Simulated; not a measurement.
A run of the program:

input.yaml

```yaml
crystal:
  lattice:
    - [1.9341189539, -5.5289978241, 0.0]
    - [1.9341189539, 5.5289978241, 0.0]
    - [0.0, 0.0, 3.86175071]
  atoms:
    - { symbol: Ge, position: [0.13830015, 0.86169985, 0.25] }
    - { symbol: Ge, position: [0.86169985, 0.13830015, 0.75] }
    - { symbol: S, position: [0.35090328, 0.64909672, 0.25] }
    - { symbol: S, position: [0.64909672, 0.35090328, 0.75] }
hamiltonian:
  xc: pbe
  pseudopotentials: { kind: paw }
kpoints:
  mp_grid: { grid: [7, 7, 7] }
  band_path:
    path:
      - [[0.0, 0.0, 0.0], [0.2805923988, 0.2805923988, 0.0], [0.0, 0.5, 0.0], [0.0, 0.5, 0.5], [0.2805923988, 0.2805923988, 0.5], [0.0, 0.0, 0.5], [0.0, 0.0, 0.0], [-0.5, 0.5, 0.0], [-0.2805923988, 0.7194076012, 0.0], [-0.2805923988, 0.7194076012, 0.5], [-0.5, 0.5, 0.5], [-0.5, 0.5, 0.0]]
      - [[0.0, 0.0, 0.5], [-0.5, 0.5, 0.5]]
    npoints: 14
scf:
  occupations: { method: fermi_dirac, width: 0.05 }
  n_extra_bands: 10
output:
  forces: true
  stress: true
  eigenvalues: true
  fatbands: false
```

Potentials or basis: built-in PAW.

Run with:

```console
$ dft run input.yaml --threads 2 --pin off --max-ram 5632MiB --backend cpu --events-out ev --progress --plain --runs-dir out
```

Hardware: 2 threads of Intel(R) Xeon(R) Processor @ 2.70GHz (shared host).

Problem. How long does it take, and how much memory?

Solution. It took 15 s on 2 threads of Intel(R) Xeon(R) Processor @ 2.70GHz (shared host), peak memory 0.48 GiB. Counts: scf iterations 6, plane waves 1637, k points 64, bands 30.
